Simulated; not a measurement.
# NaH: the effect of functional

The system is NaH.

```xyz
2
Lattice="0.0000 2.4721 2.4721 2.4721 0.0000 2.4721 2.4721 2.4721 0.0000" Properties=species:S:1:pos:R:3 pbc="T T T"
Na    0.0000    0.0000    0.0000
H     2.4721    2.4721    2.4721
```

The cell isn't the ideal one: volume scaled by 1.04.

Alike in all runs:

* Program: an electronic-structure code
* Task: single point
* Potentials or basis: all-electron LAPW, scalar-relativistic
* Basis error allowed: 0.001 eV/atom
* k mesh: 9 × 9 × 9
* Occupations: fermi-dirac, width 0.05 eV
* Spin: no spin polarisation

```tsv
functional	cutoff	gap on the mesh (eV)	pressure (GPa)
LDA	147 eV (chosen from the basis error)	3.60	-3.2
PBEsol	147 eV (chosen from the basis error)	?	?
r2SCAN	148 eV (chosen from the basis error)	4.53	-1.9
```

Problem. What does the run with functional PBEsol give?

Solution. gap on the mesh 3.76 eV; pressure -1.9 GPa.

Caveats: an odd mesh through Γ misses points on the zone boundary, where band edges often lie.

Runs at the PBE level aren't shown here.

Wall-clock times with 2 atoms in the input: PBEsol single point, 1.3 s; r2SCAN single point, 1.4 s; LDA single point, 2.4 s. They ran on one thread of Intel Xeon 6975P-C (Granite Rapids). This isn't a like-for-like benchmark. The hosts were shared, so the times are rough. The program was a development build.
